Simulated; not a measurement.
## HgBr: strain energy, fitted

HgBr, I4/mmm, a = 4.609 Å, c = 11.178 Å. The structure is a COD entry; whether it is the stable form wasn't checked. The program: PBEsol, PAW, 420 eV, Γ-centred 6×6×4 mesh on 8 atoms, Gaussian smearing 0.02 eV; no spin polarisation. Series: uniaxial strain along a, with b, c and atoms relaxed; x is the strain in per cent. y is the free energy over the unstrained cell, V0 = 29.682 Å³/atom.

```
x (%) y (meV/atom)
 -3.0             ?
 -2.0          0.18
 -1.0          0.05
  0.0          0.00
  1.0          0.04
  2.0          0.17
```

Problem. Fit y = c2 x² + c3 x³ to the other rows, turn c2 into a modulus, and predict the missing energy.

Solution. Least squares on the rows shown. y = 0.04382 x² − 0.0006923 x³. In eV per unit strain² c2 is 0.4382; this is Young's modulus along the axis (E = ½ Y V0 ε²): 2 × 0.4382 × 160.2 / (29.682) = 4.7 GPa. Energies this small carry numerical noise of a few hundredths of a meV. At x = -3.0 the fit asked for gives 0.41 meV/atom. The run gave 0.41 meV/atom, the same to the digits shown. The form still works here, 25 % of the fitted range beyond its end.

Spin–orbit coupling is left out, which can shift energies with elements as heavy as these.

Timing: 12 of the runs behind this (inputs of 8 atoms) needed 20 s to 6.4 min of wall time each (median 3.6 min), on one thread of Arm Neoverse V1. Among them: PBEsol single point, 20 s; PBEsol cell relaxation (5 runs), 4.4 to 6.4 min each. The times give a sense of scale, and aren't a controlled comparison. The hosts were shared with other jobs. The program was a development build.
